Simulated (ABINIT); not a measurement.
# SiC (Moissanite 3C) (F-43m) in ABINIT: a series of runs

Aim: see how the results for SiC (Moissanite 3C) move with the level of theory and the settings. Levels: LDA, PBEsol. Tasks: single point.

All numbers are computed with ABINIT 10.8.3 (patched build); they aren't measurements. Logs are shortened: lines on timing, memory, paths and dates and some standing lists are left out, and cuts for length are marked. The log counts tension as positive stress, the text compression.

**What was measured.**

From “Insight into the structural, elastic and electronic properties of a new orthorhombic 6O-SiC polytype”, 2020, pmc:7200658, for a bulk crystal of SiC: band gap 2.4 eV (indirect).

How close the calculation comes is told below.

### Step 1. Starting point

Symmetry: F-43m, No. 216, cubic system. The conventional cell has a = 4.358 Å, b = 4.358 Å, c = 4.358 Å, α = 90.00°, β = 90.00°, γ = 90.00°. Si (site symmetry -43m) is surrounded by 4 C at 1.89 Å. C (site symmetry -43m) is surrounded by 4 Si at 1.89 Å.

### Step 2. Single point, LDA (cell relaxed)

The input, run.abi:

```
pp_dirpath "./"
pseudos "Si.upf, C.upf"

acell 5.7802880637 5.7802880637 5.7802880637
rprim
     0.0000000000     0.7071067812     0.7071067812
     0.7071067812     0.0000000000     0.7071067812
     0.7071067812     0.7071067812     0.0000000000
ntypat 2
znucl 14 6
natom 2
typat 1 2
xred
     0.0000000000     0.0000000000     0.0000000000
     0.7500000000     0.7500000000     0.7500000000
chkprim 0
chksymtnons 0
tolsym 1.0e-6

ecut 41.0

kptopt 1
ngkpt 8 8 8
nshiftk 1
shiftk 0.0 0.0 0.0

ixc 7

nband 8
occopt 3
tsmear 0.00183747

nstep 100
tolvrs 1.0e-10

iomode 3
prtwf 0
prtden 0
prteig 0
prtebands 0
enunit 1
```

Potentials or basis: PseudoDojo NC SR LDA v0.4.1 standard.

Started as:

```console
$ abinit run.abi > log 2>&1
```

run.abo:

```text
.Version 10.8.3 of ABINIT
 Symmetries : space group F-4 3 m (#216); Bravais cF (face-center cubic)
================================================================================
 Values of the parameters that define the memory need of the present run
     intxc =       0    ionmov =       0      iscf =       7    lmnmax =       6
     lnmax =       6     mgfft =      36  mpssoang =       3    mqgrid =    3001
     natom =       2  nloc_mem =       1    nspden =       1   nspinor =       1
    nsppol =       1      nsym =      24    n1xccc =    2501    ntypat =       2
    occopt =       3   xclevel =       1
       mpw =        1732          nfft =       46656          nkpt =          29
================================================================================
================================================================================

--------------------------------------------------------------------------------
------------- Echo of variables that govern the present computation ------------
--------------------------------------------------------------------------------
 -outvars: echo values of preprocessed input variables --------
            acell      5.7802880637E+00  5.7802880637E+00  5.7802880637E+00 Bohr
              amu      2.80855000E+01  1.20110000E+01
          chkprim           0
      chksymtnons           0
             ecut      4.10000000E+01 Hartree
           enunit           1
              ixc           7
         kptrlatt        8    0    0      0    8    0      0    0    8
          kptrlen      4.62423045E+01
            natom           2
            nband           8
            ngfft          36      36      36
             nkpt          29
            nstep         100
             nsym          24
           ntypat           2
           occopt           3
           prtden           0
        prtebands           0
           prteig           0
            prtwf           0
            rprim      0.0000000000E+00  7.0710678120E-01  7.0710678120E-01
                       7.0710678120E-01  0.0000000000E+00  7.0710678120E-01
                       7.0710678120E-01  7.0710678120E-01  0.0000000000E+00
          spgroup         216
           tolsym      1.00000000E-06
           tolvrs      1.00000000E-10
           tsmear      1.83747000E-03 Hartree
            typat      1  2
           xangst      0.0000000000E+00  0.0000000000E+00  0.0000000000E+00
                       3.2443438478E+00  3.2443438478E+00  3.2443438478E+00
            xcart      0.0000000000E+00  0.0000000000E+00  0.0000000000E+00
                       6.1309213307E+00  6.1309213307E+00  6.1309213307E+00
             xred      0.0000000000E+00  0.0000000000E+00  0.0000000000E+00
                       7.5000000000E-01  7.5000000000E-01  7.5000000000E-01
            znucl       14.00000    6.00000

================================================================================

 chkinp: Checking input parameters for consistency.

================================================================================
== DATASET  1 ==================================================================

--- !DatasetInfo
iteration_state: {dtset: 1, }
dimensions: {natom: 2, nkpt: 29, mband: 8, nsppol: 1, nspinor: 1, nspden: 1, mpw: 1732, }
cutoff_energies: {ecut:  41.0, pawecutdg:  -1.0, }
electrons: {nelect:   8.00000000E+00, charge:   0.00000000E+00, occopt:   3.00000000E+00, tsmear:   1.83747000E-03, }
meta: {optdriver: 0, ionmov: 0, optcell: 0, iscf: 7, paral_kgb: 0, }
...

 Exchange-correlation functional for the present dataset will be:
  LDA: Perdew-Wang 92 LSD fit to Ceperley-Alder data - ixc=7
  J.P.Perdew and Y.Wang, PRB 45, 13244 (1992)

 Real(R)+Recip(G) space primitive vectors, cartesian coordinates (Bohr,Bohr^-1):
 R(1)=  0.0000000  4.0872809  4.0872809  G(1)= -0.1223307  0.1223307  0.1223307
 R(2)=  4.0872809  0.0000000  4.0872809  G(2)=  0.1223307 -0.1223307  0.1223307
 R(3)=  4.0872809  4.0872809  0.0000000  G(3)=  0.1223307  0.1223307 -0.1223307
 Unit cell volume ucvol=  1.3656313E+02 bohr^3
 Angles (23,13,12)=  6.00000000E+01  6.00000000E+01  6.00000000E+01 degrees

 getcut: wavevector=  0.0000  0.0000  0.0000  ngfft=  36  36  36
         ecut(hartree)=     41.000   => boxcut(ratio)=   2.16071

--- Pseudopotential description ------------------------------------------------
- pspini: atom type   1  psp file is ./Si.upf
12 -1012 2 -1 1510                            pspcod,pspxc,lmax,lloc,mmax
     nproj     2     2     2

- pspini: atom type   2  psp file is ./C.upf
12 -1012 1 -1 1234                            pspcod,pspxc,lmax,lloc,mmax
     nproj     2     2     0

   8.81685569E+01                                ecore*ucvol(ha*bohr**3)
--------------------------------------------------------------------------------

================================================================================

--- !BeginCycle
iteration_state: {dtset: 1, }
solver: {iscf: 7, nstep: 100, nline: 4, wfoptalg: 0, }
tolerances: {tolvrs: 1.00E-10, }
...

     iter   Etot(hartree)      deltaE(h)  residm     vres2
 ETOT  1  -10.203786543274    -1.020E+01 7.281E-02 5.952E+02
 ETOT  2  -10.270204121950    -6.642E-02 2.515E-02 2.613E+02
 ETOT  3  -10.316714057338    -4.651E-02 6.030E-03 2.665E-01
 ETOT  4  -10.316773650877    -5.959E-05 2.125E-03 2.742E-03
 ETOT  5  -10.316773992916    -3.420E-07 4.717E-04 9.580E-05
 ETOT  6  -10.316774002477    -9.561E-09 5.310E-04 3.642E-07
 ETOT  7  -10.316774002508    -3.062E-11 1.910E-04 2.479E-09
 ETOT  8  -10.316774002508    -1.688E-13 2.086E-04 1.155E-10
 ETOT  9  -10.316774002508     0.000E+00 7.100E-05 5.659E-13

 At SCF step    9       vres2   =  5.66E-13 < tolvrs=  1.00E-10 =>converged.

 Cartesian components of stress tensor (hartree/bohr^3)
  sigma(1 1)=  2.72242066E-06  sigma(3 2)=  0.00000000E+00
  sigma(2 2)=  2.72242066E-06  sigma(3 1)=  0.00000000E+00
  sigma(3 3)=  2.72242066E-06  sigma(2 1)=  0.00000000E+00

--- !ResultsGS
iteration_state: {dtset: 1, }
comment   : Summary of ground state results
lattice_vectors:
- [  0.0000000,   4.0872809,   4.0872809, ]
- [  4.0872809,   0.0000000,   4.0872809, ]
- [  4.0872809,   4.0872809,   0.0000000, ]
lattice_lengths: [   5.78029,    5.78029,    5.78029, ]
lattice_angles: [ 60.000,  60.000,  60.000, ] # degrees, (23, 13, 12)
lattice_volume:   1.3656313E+02
convergence: {deltae:  0.000E+00, res2:  5.659E-13, residm:  7.100E-05, diffor: null, }
etotal    :  -1.03167740E+01
entropy   :   0.00000000E+00
fermie    :   2.93959723E-01
cartesian_stress_tensor: # hartree/bohr^3
- [  2.72242066E-06,   0.00000000E+00,   0.00000000E+00, ]
- [  0.00000000E+00,   2.72242066E-06,   0.00000000E+00, ]
- [  0.00000000E+00,   0.00000000E+00,   2.72242066E-06, ]
pressure_GPa:  -8.0096E-02
xred      :
- [  0.0000E+00,   0.0000E+00,   0.0000E+00, Si]
- [  7.5000E-01,   7.5000E-01,   7.5000E-01,  C]
cartesian_forces: # hartree/bohr
- [ -0.00000000E+00,  -0.00000000E+00,  -0.00000000E+00, ]
- [ -0.00000000E+00,  -0.00000000E+00,  -0.00000000E+00, ]
force_length_stats: {min:   0.00000000E+00, max:   0.00000000E+00, mean:   0.00000000E+00, }
...

 Integrated electronic density in atomic spheres:
 ------------------------------------------------
 Atom  Sphere_radius  Integrated_density
    1        2.00000          1.99903430
    2        2.00000          4.27833742
================================================================================

 ----iterations are completed or convergence reached----

 Mean square residual over all n,k,spin=   35.178E-08; max=  70.995E-06
 reduced coordinates (array xred) for    2 atoms
       0.000000000000      0.000000000000      0.000000000000
       0.750000000000      0.750000000000      0.750000000000
 rms dE/dt=  0.0000E+00; max dE/dt=  0.0000E+00; dE/dt below (all hartree)
    1       0.000000000000      0.000000000000      0.000000000000
    2       0.000000000000      0.000000000000      0.000000000000

 cartesian coordinates (angstrom) at end:
    1      0.00000000000000     0.00000000000000     0.00000000000000
    2      3.24434384784323     3.24434384784323     3.24434384784323

 cartesian forces (hartree/bohr) at end:
    1     -0.00000000000000    -0.00000000000000    -0.00000000000000
    2     -0.00000000000000    -0.00000000000000    -0.00000000000000
 frms,max,avg= 0.0000000E+00 0.0000000E+00   0.000E+00  0.000E+00  0.000E+00 h/b

 cartesian forces (eV/Angstrom) at end:
    1     -0.00000000000000    -0.00000000000000    -0.00000000000000
    2     -0.00000000000000    -0.00000000000000    -0.00000000000000
 frms,max,avg= 0.0000000E+00 0.0000000E+00   0.000E+00  0.000E+00  0.000E+00 e/A
 length scales=  5.780288063700  5.780288063700  5.780288063700 bohr
              =  3.058796713690  3.058796713690  3.058796713690 angstroms
 Fermi (or HOMO) energy (eV) =   7.99905   Average Vxc (eV)= -11.55920
 Eigenvalues (   eV  ) for nkpt=  29  k points:
 kpt#   1, nband=  8, wtk=  0.00195, kpt=  0.0000  0.0000  0.0000 (reduced coord)
  -8.16201    7.33825    7.33825    7.33825   13.88826   14.69431   14.69431   14.69431
 prteigrs : prtvol=0 or 1, do not print more k-points.

--- !EnergyTerms
iteration_state     : {dtset: 1, }
comment             : Components of total free energy in Hartree
kinetic             :  5.97292759364249E+00
hartree             :  1.14763819948214E+00
xc                  : -3.79526459511796E+00
Ewald energy        : -1.05435338414867E+01
psp_core            :  6.45624917835024E-01
local_psp           : -4.03767342102464E+00
non_local_psp       :  2.93507145601821E-01
internal            : -1.03167740010678E+01
'-kT*entropy'       : -1.44024157070221E-09
total_energy        : -1.03167740025081E+01
total_energy_eV     : -2.80733722194742E+02
band_energy         :  4.14960933469331E-01
...

 Cartesian components of stress tensor (hartree/bohr^3)
  sigma(1 1)=  2.72242066E-06  sigma(3 2)=  0.00000000E+00
  sigma(2 2)=  2.72242066E-06  sigma(3 1)=  0.00000000E+00
  sigma(3 3)=  2.72242066E-06  sigma(2 1)=  0.00000000E+00

-Cartesian components of stress tensor (GPa)         [Pressure= -8.0096E-02 GPa]
- sigma(1 1)=  8.00963810E-02  sigma(3 2)=  0.00000000E+00
- sigma(2 2)=  8.00963810E-02  sigma(3 1)=  0.00000000E+00
- sigma(3 3)=  8.00963810E-02  sigma(2 1)=  0.00000000E+00

== END DATASET(S) ==============================================================
================================================================================

 -outvars: echo values of variables after computation  --------
            acell      5.7802880637E+00  5.7802880637E+00  5.7802880637E+00 Bohr
           etotal     -1.0316774003E+01
            fcart     -0.0000000000E+00 -0.0000000000E+00 -0.0000000000E+00
                      -0.0000000000E+00 -0.0000000000E+00 -0.0000000000E+00
            rprim      0.0000000000E+00  7.0710678120E-01  7.0710678120E-01
                       7.0710678120E-01  0.0000000000E+00  7.0710678120E-01
                       7.0710678120E-01  7.0710678120E-01  0.0000000000E+00
           strten      2.7224206557E-06  2.7224206557E-06  2.7224206557E-06
                       0.0000000000E+00  0.0000000000E+00  0.0000000000E+00
           xangst      0.0000000000E+00  0.0000000000E+00  0.0000000000E+00
                       3.2443438478E+00  3.2443438478E+00  3.2443438478E+00
             xred      0.0000000000E+00  0.0000000000E+00  0.0000000000E+00
                       7.5000000000E-01  7.5000000000E-01  7.5000000000E-01
 Calculation completed.
```

It took 7.5 s on 1 thread of Intel Xeon 6975P-C (Granite Rapids), shared host; peak memory 0.07 GiB.

What came out:

| Quantity | Value |
| --- | --- |
| Free energy | -280.7337 eV |
| Pressure | -0.1 GPa |
| Band gap on the k mesh | 1.31 eV, indirect (least direct gap 4.55 eV) |
| Valence electrons inside the program's atomic spheres | Si 2.00; C 4.28 |

Levels at points of the mesh, in eV from the valence-band top:
| k point | band 1 | band 2 | band 3 | band 4 | band 5 | band 6 | band 7 | band 8 |
| --- | --- | --- | --- | --- | --- | --- | --- | --- |
| (0.00, 0.00, 0.00) | -15.50 | 0.00 | 0.00 | 0.00 | 6.55 | 7.36 | 7.36 | 7.36 |
| (0.50, 0.00, 0.00) | -11.80 | -8.69 | -1.06 | -1.06 | 5.59 | 7.24 | 7.24 | 10.06 |
| (0.50, 0.50, 0.00) | -10.29 | -7.90 | -3.24 | -3.24 | 1.31 | 4.28 | 14.07 | 14.07 |

A k mesh can miss the band edges.

(Part 1 of 2 ends here.)
